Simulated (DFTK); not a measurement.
# BeTe under changes of volume

One of the cells (21.254 Å³/atom); the others are scaled copies at fixed shape and fractional positions:

```
Te Be
1.0
     0.00000    2.77000    2.77000
     2.77000    0.00000    2.77000
     2.77000    2.77000    0.00000
Te Be
1 1
Direct
  0.75000 0.75000 0.75000
  0.00000 0.00000 0.00000
```

- Program: DFTK 0.8.2
- Functional: RPBE
- Potentials or basis: SPMS 1.0 (PBE)
- Cutoff: 816 eV
- k mesh: 6 × 6 × 6
- Occupations: fermi-dirac, width 0.05 eV
- Spin: no spin polarisation

```tsv
volume (Å³/atom)	energy over the lowest point (meV/atom)	gap on the mesh (eV)
19.979	?	?
20.404	77.94	1.81
20.829	54.14	1.87
21.254	34.83	1.93
21.679	19.60	1.98
22.104	8.10	2.03
22.529	0.00	2.08
```

Question: What does the run at 19.979 Å³/atom give?

Answer: Energy over the lowest point 106.66 meV/atom; gap on the mesh 1.75 eV.

Worked out: A Birch-Murnaghan fit of order 3 (a polynomial in V^(-2/3)) to the other rows has no minimum within the range. It gives 106.66 meV/atom at 19.979 Å³/atom, against the run's 106.66. A straight line through the other rows of the gap, of slope 2.71 eV per unit of ln V, extrapolates to 1.76 eV, against the run's 1.75.

Energies are extrapolated to zero smearing.

Caveats: the minimum lies near or beyond the end of the volumes run; the potentials were made for another functional, which shifts forces and pressure; spin-orbit coupling is left out, which moves the levels of the heavy elements.

A mesh can miss the band edges.

Timing: 7 timed runs behind this (RPBE single point; inputs of 2 atoms) took 25 to 27 s of wall time each (median 26 s), on one thread of Intel Xeon Platinum 8375C (Ice Lake). Launch command: `julia --threads=1 run.jl`. The hosts were shared, so the times are rough.
